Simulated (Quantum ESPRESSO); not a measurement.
A calculation with Quantum ESPRESSO 7.5 of MnPt (native input, structure typed inline):

The input pw.in:

```
&CONTROL
  calculation = 'scf'
  prefix = 'pwscf'
  outdir = './tmp'
  pseudo_dir = './pseudo'
  tprnfor = .true.
  tstress = .true.
  disk_io = 'low'
/
&SYSTEM
  ibrav = 0
  celldm(1) = 8
  nat = 2
  ntyp = 2
  ecutwfc = 45
  ecutrho = 360
  nbnd = 26
  occupations = 'smearing'
  smearing = 'fd'
  degauss = 0.00367493
  nspin = 2
  starting_magnetization(1) = 0
  starting_magnetization(2) = 0.2667
/
&ELECTRONS
  conv_thr = 4d-10
  electron_maxstep = 120
  mixing_beta = 0.3
/
ATOMIC_SPECIES
Pt   195.0840 pt_pbesol_v1.4.uspp.F.UPF
Mn    54.9380 mn_pbesol_v1.5.uspp.F.UPF
CELL_PARAMETERS alat
  0.6684906165864   0.0000000000000   0.0000000000000
  0.0000000000000   0.6684906165864   0.0000000000000
  0.0000000000000   0.0000000000000   0.8645497020163
ATOMIC_POSITIONS crystal
Pt     0.5000000000    0.5000000000    0.5000000000
Mn     0.0000000000    0.0000000000    0.0000000000
K_POINTS automatic
9 9 7 0 0 0
```

The input pp_density.in:

```
&INPUTPP
  prefix = 'pwscf'
  outdir = './tmp'
  filplot = 'density.dat'
  plot_num = 0
/
&PLOT
  nfile = 1
  filepp(1) = 'density.dat'
  iflag = 3
  output_format = 6
  fileout = 'density.cube'
/
```

The input pp_potential.in:

```
&INPUTPP
  prefix = 'pwscf'
  outdir = './tmp'
  filplot = 'potential.dat'
  plot_num = 11
/
&PLOT
  nfile = 1
  filepp(1) = 'potential.dat'
  iflag = 3
  output_format = 6
  fileout = 'potential.cube'
/
```

Contents of pp_spin.in:

```
&INPUTPP
  prefix = 'pwscf'
  outdir = './tmp'
  filplot = 'spin.dat'
  plot_num = 6
/
&PLOT
  nfile = 1
  filepp(1) = 'spin.dat'
  iflag = 3
  output_format = 6
  fileout = 'spin.cube'
/
```

Potentials or basis: GBRV 1.5 PBEsol.

Command:

```console
$ OMP_NUM_THREADS=1 mpirun -n 2 pw.x -nk 2 -in pw.in > pw.out
$ OMP_NUM_THREADS=1 mpirun -n 1 pp.x -in pp_density.in > pp_density.out
$ OMP_NUM_THREADS=1 mpirun -n 1 pp.x -in pp_potential.in > pp_potential.out
$ OMP_NUM_THREADS=1 mpirun -n 1 pp.x -in pp_spin.in > pp_spin.out
```

Write the same calculation in another form: ASE script, Cartesian positions.

As run:

File run.py:

```python
import numpy as np
from ase.calculators.espresso import Espresso, EspressoProfile
from ase.io import read

atoms = read('MnPt.xyz')
atoms.set_initial_magnetic_moments([0.0, 4.0])

input_data = {
    'control': {'calculation': 'scf', 'prefix': 'pwscf', 'outdir': './tmp', 'tprnfor': True, 'tstress': True, 'disk_io': 'nowf'},
    'system': {'ecutwfc': 45.0, 'ecutrho': 360.0, 'nbnd': 26, 'occupations': 'smearing', 'smearing': 'fd', 'degauss': 0.00367493, 'nspin': 2},
    'electrons': {'conv_thr': 4e-10, 'electron_maxstep': 120, 'mixing_beta': 0.3},
}
pseudopotentials = {'Mn': 'mn_pbesol_v1.5.uspp.F.UPF', 'Pt': 'pt_pbesol_v1.4.uspp.F.UPF'}
profile = EspressoProfile(command='mpirun -n 2 pw.x -nk 2', pseudo_dir='pseudo')
dft = Espresso(profile=profile, input_data=input_data, pseudopotentials=pseudopotentials, kpts=(9, 9, 7), koffset=(0, 0, 0))
atoms.calc = dft

print(f'energy {atoms.get_potential_energy():.8f} eV')
print('forces (eV/A)')
print(np.round(atoms.get_forces(), 6))
print('stress (eV/A^3, Voigt)')
print(np.round(atoms.get_stress(), 8))
print(f'Fermi level {dft.get_fermi_level():.4f} eV')
```

MnPt.xyz

```xyz
2
Lattice="2.8300000000 0.0000000000 0.0000000000 0.0000000000 2.8300000000 0.0000000000 0.0000000000 0.0000000000 3.6600000000" Properties=species:S:1:pos:R:3 pbc="T T T"
Pt     1.4150000000      1.4150000000      1.8300000000
Mn     0.0000000000      0.0000000000      0.0000000000
```

Potentials or basis: GBRV 1.5 PBEsol.

Run with:

```bash
$ OMP_NUM_THREADS=1 python run.py
```

Both were run:

|  | native input, structure typed inline | ASE script, Cartesian positions |
| --- | --- | --- |
| Pressure | -4.3 GPa | -4.3 GPa |
| Band gap on the k mesh | none (metal or under the smearing width) | none (metal or under the smearing width) |
| Net moment | 4.17 μB per cell | 4.17 μB per cell |
| Absolute moment | 4.26 μB per cell | 4.26 μB per cell |
| Site moments | Pt +0.36; Mn +3.73 μB | Pt +0.36; Mn +3.73 μB |
| Valence electrons inside the program's atomic spheres | Pt 13.89; Mn 13.61 | Pt 13.89; Mn 13.61 |

Keys that steer only the numerical path or the files written may differ.

Run times: of two timed runs behind this (PBEsol single point; inputs of 2 atoms), the shorter took 28 s of wall time and the longer 36 s, on 2 MPI ranks of Intel Xeon Platinum 8488C (Sapphire Rapids). The hosts were shared, so the times are rough.
